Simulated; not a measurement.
# LaS (Fm-3m): further runs, part 2 of 2

The steps go on from the part before.

## (3) Phonons, PBE

input.yaml reads:

```yaml
crystal:
  lattice:
    - [0.0, 2.927, 2.927]
    - [2.927, 0.0, 2.927]
    - [2.927, 2.927, 0.0]
  atoms:
    - { symbol: La, position: [0.0, 0.0, 0.0] }
    - { symbol: S, position: [0.5, 0.5, 0.5] }
kpoints:
  mp_grid: { grid: [6, 6, 6] }
scf:
  occupations: { method: fermi_dirac, width: 0.05 }
hamiltonian:
  xc: pbe
  pseudopotentials: { kind: all_electron, lapw: { basis_error: 0.001 } }
output: {}
phonons:
  method: fd
  supercell: [1, 1, 1]
```

Potentials or basis: all-electron LAPW, scalar-relativistic.

Command:

```bash
dft run input.yaml --threads 2 --pin off --max-ram 6144MiB --backend cpu --events-out ev --progress --plain --runs-dir out
```

Output:

```text
Warning: RAYON_NUM_THREADS=2 ignored (pool sized by the plan → 2); use --threads N
LAPW: plane waves up to 6.828 Å⁻¹, error target 1.0e-3 eV per atom; small_component_spin mean_spin; S in spheres of 1.310 Å, 14 of its electrons in bands, Dirac shells []; La in spheres of 1.530 Å, 29 of its electrons in bands, Dirac shells [] (how accurate: hamiltonian.pseudopotentials.lapw.basis_error, Limitations)
Engine: dft, aarch64-unknown-linux-gnu
Pseudopotentials: kind: all_electron
Pseudopotential: La, LAPW, valence charge 29, lapw/all_electron/scalar/gaussian/La, Koelling and Harmon's equation, gaussian nucleus
Pseudopotential: S, LAPW, valence charge 14, lapw/all_electron/scalar/gaussian/S, Koelling and Harmon's equation, gaussian nucleus
Functional definition: PBE
  parameter kappa = 0.804
  parameter beta = 0.06672455060314922
  exchange = pbe_x(kappa = kappa, mu = beta*pi^2/3)
  correlation = pbe_c(beta = beta)
Crystal: 2 atoms, lattice volume = 50.153 Å³
Basis set: ecut = 177.6418293085226 eV, 283 PW (Γ), exchange–correlation at level 2
Bands: 26, of which v1, the nominal top of the filled ones, is band 22 counted from 1 (21 counted from 0)
Symmetry: 48 space group operations
k-points: 16 of 216
Non-local potential: La, projectors of the file, none
Non-local potential: S, projectors of the file, none
Initial density: superposition of atomic densities (chi_scale 0.1, normalization cell, long waves kept (reshape's long-wave potential 0.00 eV rms))
Initial wavefunctions: plane waves of lowest kinetic energy (no species holds an atomic orbital)
Functional: x = pbe(κ = 0.804, μ = 0.2195149727645171), c = pbe(β = 0.06672455060314922)
iter 1 solved again at ethr=1.29e-3 eV; its pass at ethr=1.00e-1 eV (dr2=5.53e-1 eV) is discarded
SCF iter   1: F=—  HF=-241975.406143 eV  |F-HF|=—  |Δ(HF+E_count)|=         —  Δρ=2.30e-2  dr2=5.53e-1  ethr=1.29e-3  ⟨swp⟩=2.0  Hψ=2714  notcnv=0
preconditioner: auto → none  [insulator: Δε(μ)=0.459 eV  Ē_g=11.908 eV  σ=0.050 eV  W_gap=0.53  n_scr=14 (ndim 8)  ℏωp=20.3 eV  f_vac=0.000  D(μ)=1.03/eV (n_scr^D=8)  ε∞_Penn≈3.9]
iter 2 solved again at ethr=3.65e-5 eV; its pass at ethr=1.29e-3 eV (dr2=1.57e-2 eV) is discarded
SCF iter   2: F=—  HF=-241975.263942 eV  |F-HF|=—  |Δ(HF+E_count)|=   1.42e-1  Δρ=5.24e-3  dr2=1.57e-2  ethr=3.65e-5  ⟨swp⟩=2.1  Hψ=2312  notcnv=0
SCF iter   3: F=—  HF=-241975.245479 eV  |F-HF|=—  |Δ(HF+E_count)|=   1.85e-2  Δρ=3.99e-3  dr2=1.56e-2  ethr=3.65e-5  ⟨swp⟩=3.0  Hψ=1455  notcnv=0
SCF iter   4: F=—  HF=-241975.245193 eV  |F-HF|=—  |Δ(HF+E_count)|=         —  Δρ=1.61e-3  dr2=2.28e-3  ethr=3.63e-5  ⟨swp⟩=2.0  Hψ=1337  notcnv=0
the basis was enlarged: its passes take 61.4 KiB over the memory plan, 2 of 2 planned eigensolver slots
SCF iter   5: F=—  HF=-241975.245244 eV  |F-HF|=—  |Δ(HF+E_count)|=   5.14e-5  Δρ=2.98e-4  dr2=6.59e-5  ethr=5.31e-6  ⟨swp⟩=2.0  Hψ=1316  notcnv=0
SCF iter   6: F=—  HF=-241975.245265 eV  |F-HF|=—  |Δ(HF+E_count)|=   2.04e-5  Δρ=3.38e-5  dr2=5.97e-7  ethr=1.53e-7  ⟨swp⟩=2.9  Hψ=1333  notcnv=0
SCF iter   7: F=—  HF=-241975.245266 eV  |F-HF|=—  |Δ(HF+E_count)|=   8.53e-7  Δρ=3.24e-6  dr2=3.39e-9  ethr=1.39e-9  ⟨swp⟩=3.0  Hψ=1379  notcnv=0
SCF iter   8: F=-241975.245266 eV  HF=-241975.245266 eV  |F-HF|=1.75e-10  |Δ(HF+E_count)|=   9.52e-9  Δρ=3.32e-7  dr2=2.40e-11  ethr=7.87e-12  ⟨swp⟩=3.0  Hψ=1422  notcnv=0
SCF 1 converged in 8 iterations: F = -241975.245266 eV  dr2 = 2.40e-11
Symmetry: 8 space group operations
k-points: 30 of 216 (time reversal used)
Initial density: handed on by an earlier stage of this run
Initial wavefunctions: plane waves of lowest kinetic energy (no species holds an atomic orbital; no wavefunctions were taken with the density)
iter 1 solved again at ethr=1.07e-7 eV; its pass at ethr=1.00e-1 eV (dr2=4.61e-5 eV) is discarded
SCF iter   1: F=—  HF=-241975.244965 eV  |F-HF|=—  |Δ(HF+E_count)|=         —  Δρ=2.40e-4  dr2=4.40e-5  ethr=1.07e-7  ⟨swp⟩=6.6  Hψ=6723  notcnv=0
preconditioner: auto → none  [insulator: Δε(μ)=0.460 eV  Ē_g=11.762 eV  σ=0.050 eV  W_gap=0.60  n_scr=14 (ndim 8)  ℏωp=20.3 eV  f_vac=0.000  D(μ)=1.06/eV (n_scr^D=8)  ε∞_Penn≈4.0]
iter 2 solved again at ethr=2.81e-9 eV; its pass at ethr=1.02e-7 eV (dr2=1.21e-6 eV) is discarded
SCF iter   2: F=—  HF=-241975.244943 eV  |F-HF|=—  |Δ(HF+E_count)|=   2.16e-5  Δρ=6.15e-5  dr2=1.21e-6  ethr=2.81e-9  ⟨swp⟩=2.0  Hψ=4192  notcnv=0
SCF iter   3: F=—  HF=-241975.244944 eV  |F-HF|=—  |Δ(HF+E_count)|=   8.29e-7  Δρ=2.92e-5  dr2=3.23e-7  ethr=2.81e-9  ⟨swp⟩=2.0  Hψ=2461  notcnv=0
SCF iter   4: F=—  HF=-241975.244945 eV  |F-HF|=—  |Δ(HF+E_count)|=   3.03e-7  Δρ=5.12e-6  dr2=1.45e-8  ethr=7.50e-10  ⟨swp⟩=2.8  Hψ=2495  notcnv=0
SCF iter   5: F=-241975.244945 eV  HF=-241975.244945 eV  |F-HF|=2.62e-10  |Δ(HF+E_count)|=   7.10e-9  Δρ=8.59e-7  dr2=1.89e-10  ethr=3.38e-11  ⟨swp⟩=2.5  Hψ=2480  notcnv=0
SCF 2 converged in 5 iterations: F = -241975.244945 eV  dr2 = 1.89e-10
iter 1 solved again at ethr=4.24e-7 eV; its pass at ethr=1.00e-1 eV (dr2=1.82e-4 eV) is discarded
SCF iter   1: F=—  HF=-241975.245015 eV  |F-HF|=—  |Δ(HF+E_count)|=         —  Δρ=4.10e-4  dr2=1.80e-4  ethr=4.24e-7  ⟨swp⟩=5.4  Hψ=6351  notcnv=0
iter 2 solved again at ethr=6.16e-9 eV; its pass at ethr=4.19e-7 eV (dr2=2.65e-6 eV) is discarded
SCF iter   2: F=—  HF=-241975.244949 eV  |F-HF|=—  |Δ(HF+E_count)|=   6.61e-5  Δρ=9.98e-5  dr2=2.65e-6  ethr=6.16e-9  ⟨swp⟩=2.1  Hψ=4189  notcnv=0
SCF iter   3: F=—  HF=-241975.244944 eV  |F-HF|=—  |Δ(HF+E_count)|=   4.74e-6  Δρ=4.95e-5  dr2=8.45e-7  ethr=6.16e-9  ⟨swp⟩=2.0  Hψ=2462  notcnv=0
SCF iter   4: F=—  HF=-241975.244945 eV  |F-HF|=—  |Δ(HF+E_count)|=   5.82e-7  Δρ=1.10e-5  dr2=4.29e-8  ethr=1.97e-9  ⟨swp⟩=2.9  Hψ=2487  notcnv=0
SCF iter   5: F=-241975.244945 eV  HF=-241975.244945 eV  |F-HF|=9.31e-10  |Δ(HF+E_count)|=   3.67e-9  Δρ=1.30e-6  dr2=4.75e-10  ethr=9.97e-11  ⟨swp⟩=3.0  Hψ=2584  notcnv=0
SCF 3 converged in 5 iterations: F = -241975.244945 eV  dr2 = 4.75e-10
SCF converged after 8 iterations
Free energy (F): -241975.245266 eV
Harris-Foulkes:  -241975.245266 eV  (|F-HF|=1.75e-10)
Internal energy: -241975.237304 eV  (E = F + TS)
E sigma→0 (E₀):  -241975.241285 eV
Entropy (-TS):   -0.007961 eV (-3.981 meV/atom)
Fermi energy:    14.433060 eV
--- Per-component energies (eV) ---
  E_band       = -3576.235062
  E_kinetic    = 257742.888172
  E_xc         = -6250.825064
  E_electrostatic = -493467.300412  (all electrons and nuclei)
  E_smearing   = -0.007961  (= −TS)
  E_closure    = 0.000000  (closes the sum)
  E_atoms      = -241961.938862  (free atoms, spherical and without spin; not in F)
  Σ components = -241975.245266   (vs F -241975.245266, Δ=0.00e0)
  Basis errors (estimates in eV, not in F): energy 4.7e-4 per atom: plane waves 4.3e-4 (2.4e-4 summed), levels above the bands 1.4e-14, relativity 4.4e-8, radial functions 4.4e-5, core shells 1.1e-11; eigenvalues (radial functions only) 4.1e-7; not estimated: angular momenta, meshes, grids; target (lapw.basis_error) 1.0e-3; muffin-tin radii S 1.310 Å, La 1.530 Å
--- Forces (eV/Å), atoms counted from 1 ---
  atom   1  La    -0.00000000     0.00000000    -0.00000000
  atom   2  S      0.00000000    -0.00000000     0.00000000
  max |Σ_I F_I| component: 2.37e-30 eV/Å
--- Band table (eV; the first three rows and the last of 16) ---
  k-point 0: bands = ["-245.3438", "-192.1026", "-178.9334", "-178.9334", "-178.9334", "-136.8739", "-136.8739", "-136.8739", "-82.9362", "-82.9362", "-82.9359", "-82.9359", "-82.9359", "-18.7514", "-2.2633", "-2.2633", "-2.2633", "0.3963", "11.0424", "11.0424", "11.0424", "14.5184", "14.5184", "14.5184", "15.4847", "15.4847"]
  k-point 1: bands = ["-245.3438", "-192.1026", "-178.9334", "-178.9334", "-178.9334", "-136.8739", "-136.8739", "-136.8739", "-82.9362", "-82.9362", "-82.9359", "-82.9359", "-82.9359", "-18.7323", "-2.6622", "-2.2777", "-2.2777", "0.8601", "10.2356", "10.5535", "10.5535", "14.4526", "14.8875", "14.8875", "15.8993", "15.8993"]
  k-point 2: bands = ["-245.3438", "-192.1026", "-178.9334", "-178.9334", "-178.9334", "-136.8739", "-136.8739", "-136.8739", "-82.9362", "-82.9362", "-82.9359", "-82.9359", "-82.9359", "-18.6938", "-3.2507", "-2.3061", "-2.3061", "1.5948", "9.0536", "9.8486", "9.8486", "14.8764", "15.5680", "15.5680", "16.0951", "16.0951"]
  k-point 15: bands = ["-245.3438", "-192.1026", "-178.9334", "-178.9334", "-178.9334", "-136.8739", "-136.8739", "-136.8739", "-82.9362", "-82.9362", "-82.9359", "-82.9359", "-82.9359", "-18.6509", "-2.8566", "-2.7134", "-2.6473", "0.9313", "9.9031", "10.5664", "10.6452", "13.7374", "15.5641", "16.0029", "16.0647", "16.0862"]
--- Phonons: 2 displaced members + reference (amplitude 0.01 Å, Σ member SCF iterations 10) ---
  symmetry images taken by strict's conditions (phonons.symmetry_images: auto; settled by no image being taken that strict refuses)
  ASR residual: 2.293e-3 → 0.000e0 eV/Å²; symmetrization residual: 1.945e-4 eV/Å²
  largest component of a force at the reference: 3.0e-30 eV/Å
  ASR residual per site (eV/Å²): 2.95e-4 2.29e-3
  Γ frequencies (cm⁻¹): 0.00 0.00 0.00 258.95 258.95 258.95
  density of states and harmonic sums: on the 18×18×18 q-mesh, interpolated from the force constants of a 1×1×1 supercell (no non-analytic term)
  largest difference from the sums on the solved wave vectors: F 5.29e-1 eV, S 7.87e-4 and C_V 2.58e-4 eV/K
  zero-point energy: 0.062847 eV/cell   skipped modes (ω ≤ 0): 3   left out of the sums: 8.57e-5 of the cell's modes: C_V's classical limit lies that fraction below 3 k_B per atom; for a crystal, a wire or a layer, F and S can be off by more, and a phonons.interpolated_qmesh denser along its periods is the remedy for the sampling
```

phdos.tsv:

```text
# omega_inv_cm	omega_thz	g_bin_mean(omega)[modes/inv_cm]
# format = dft-phdos/2
# interpolated_qmesh = 18 18 18
# force_constants_supercell = 1 1 1
# lo_to_splitting: not included (the non-analytic LO-TO correction is not applied to the interpolated dynamical matrix; polar crystals: no LO-TO splitting at GAMMA, and LO and other optical branches, acoustic branches and sound speeds, and with them the density of states and the thermodynamics, can be off between the wave vectors that the force constants were sampled on, most near GAMMA; a larger extent of the force constants narrows that region and is not shown to mend the acoustic slopes)
# g_bin_mean(omega): the modes in a bin one row spacing wide, centred on omega, divided by that spacing. A flat band (one whose frequency is the same at every q-point) is counted whole in the row whose bin holds it (on the edge of two bins, in the lower row). The modes of the run's own cell are the sum of g_bin_mean times the row spacing in inv_cm (a plain sum, not the trapezoid rule); for a one-atom cell on a GAMMA-only q-mesh every row is zero, so that sum is 0, not 3
0.000000	0.000000	1.102034e-8
0.517899	0.015526	2.865288e-7
1.035798	0.031052	1.079993e-6
1.553698	0.046579	2.402434e-6
2.071597	0.062105	4.253851e-6
2.589496	0.077631	6.634244e-6
[... 493 lines left out ...]
258.431699	7.747587	5.168608e-3
258.949598	7.763114	2.436091e-4
```

Wall time 10 s (2 threads of Arm Neoverse V1, shared host); peak memory 0.28 GiB.

Results:

- Free energy: -241975.2453 eV
- Band gap on the k mesh: none (metal or under the smearing width)
- Highest phonon frequency at Γ: 259 cm⁻¹

Phonon frequencies in cm⁻¹ (negative: imaginary):
| q point | frequencies |
| --- | --- |
| (0.000, 0.000, 0.000) | 0 0 0 259 259 259 |

Caveat: the k mesh is thin for a metal, which can move the energy by tens of meV per atom; a metal's response needs a denser mesh. Spin-orbit coupling is left out, which matters for the levels of La.
